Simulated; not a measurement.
Computed with an electronic-structure code, DFT PBE, scalar-relativistic, plane waves, PAW. All cells share a 420 eV cutoff and Γ-centred k meshes spaced about 0.3 Å⁻¹ or finer (0.25 for metals, 2π included). No spin polarisation.

Temperature and zero-point effects are left out.

Two forms of TiB2 were relaxed alike.

1.

```yaml
crystal:
  lattice:
    - [3.03174, 0.00000, 0.00000]
    - [-1.51587, 2.62556, 0.00000]
    - [0.00000, 0.00000, 3.22443]
  atoms:
    - { symbol: Ti, position: [0.00000, 0.00000, 0.00000] }
    - { symbol: B, position: [0.33333, 0.66667, 0.50000] }
    - { symbol: B, position: [0.66667, 0.33333, 0.50000] }
```

2.

```yaml
crystal:
  lattice:
    - [1.49908, 0.86549, 3.88973]
    - [-1.49908, 0.86549, 3.88973]
    - [0.00000, -1.73099, 3.88973]
  atoms:
    - { symbol: Ti, position: [0.00000, 0.00000, 0.00000] }
    - { symbol: B, position: [0.19142, 0.19142, 0.19142] }
    - { symbol: B, position: [0.80858, 0.80858, 0.80858] }
```

Question: Which would you expect to be lower, and how large is the difference?

Answer: Cell 1 is lower, by 0.79 eV/atom. Cell 1 has the AlB2 type, space group P6/mmm (No. 191), 8.6 Å³/atom and no gap on its mesh; cell 2 has space group R-3m (No. 166), 10.1 Å³/atom and no gap. Counting B atoms around Ti (those within 1.25 times the shortest such distance or 1.15 times the sum of covalent radii), cell 1 has Ti 12 and cell 2 has Ti 8. Cell 1 and cell 2 both hold B–B nets. The denser one is the lower, and pressure would at first widen the difference. Both come from trial cells of a structure search. Cell 1 has the structure into which a cell as deposited in COD relaxes.

Trial moments fell under 0.15 μB along the way in P6/mmm and R-3m; another start might hold them. With atoms moved at random, cell 1 came back. Cell 2 had no clear such test and can be a saddle point.

Wall-clock times, where recorded: PBE single point (2 runs, 3 atoms), 3.3 to 4.3 s each on one thread; PBE cell relaxation (4 runs, 3 atoms), 13 to 21 s each on one thread; PBE phonon run, 2.1 min on 3 threads. They ran on Arm Neoverse V1. Launch command of the longest: `dft run input.yaml --threads 3 --pin off --max-ram 7680MiB --backend cpu --events-out ev --progress --plain --runs-dir out`. The times give a sense of scale, and aren't a controlled comparison. The hosts were shared, so the times are rough. The program was a development build.
